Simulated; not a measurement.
# Energy landscape near a SnTe2Pb structure

All numbers below come from DFT PBE, scalar-relativistic, plane waves, PAW.

Settings: cutoff 420 eV, Γ-centred mesh 8×8×6 on the computed 4-atom cell, Gaussian smearing of 0.05 eV; no spin polarisation.

Reference cell:

```yaml
crystal:
  lattice:
    - [4.56486, 0.00000, 0.00000]
    - [0.00000, 4.56486, 0.00000]
    - [0.00000, 0.00000, 6.46548]
  atoms:
    - { symbol: Sn, position: [0.50000, 0.50000, 0.50000] }
    - { symbol: Te, position: [0.00000, 0.00000, 0.50000] }
    - { symbol: Te, position: [0.50000, 0.50000, 0.00000] }
    - { symbol: Pb, position: [0.00000, 0.00000, 0.00000] }
```

Each variant moves atoms of this cell by the vectors given, if any (Å), and then applies a symmetric strain (tensor components, Cartesian axes). The reference cell isn't relaxed at this level. Energies are per atom at zero smearing, counted from the lowest variant. Pressure is positive in compression.

1. strain (xx yy zz yz xz xy, %) -2.34 -2.33 -3.73 0.00 1.00 0.00; moves: Sn1 (0.000, 0.008, 0.000); Te2 (0.000, 0.046, 0.000); Te3 (0.000, -0.029, 0.000); Pb4 (0.000, -0.025, 0.000)
2. strain (xx yy zz yz xz xy, %) -0.28 -0.28 -3.28 0.00 0.00 0.00
3. strain (xx yy zz yz xz xy, %) 1.12 1.12 7.12 0.00 0.00 0.00
4. strain (xx yy zz yz xz xy, %) 0.40 0.40 3.40 0.00 0.00 0.00
5. strain (xx yy zz yz xz xy, %) 1.29 1.29 7.29 0.00 0.00 0.00

**Question.** Order the variants by energy, lowest first.

**Answer.** 4 (0.0 meV/atom), 2 (12.0 meV/atom), 3 (31.1 meV/atom), 5 (33.8 meV/atom), 1 (40.8 meV/atom).

**Question.** Order them by pressure, highest first.

**Answer.** 1 (5.04 GPa), 2 (2.56 GPa), 4 (-0.82 GPa), 3 (-2.16 GPa), 5 (-2.31 GPa).

Spin–orbit coupling is left out, which can shift energies with elements as heavy as these.

Timing: 5 timed runs behind this (PBE single point; inputs of 4 atoms) took 28 s to 1.7 min of wall time each (median 33 s), on one thread (processor not recorded). Launch command: `dft run input.yaml --threads 1 --pin off --max-ram 1331MiB --backend cpu --events-out ev --progress --plain --runs-dir out`. The program was a development build.
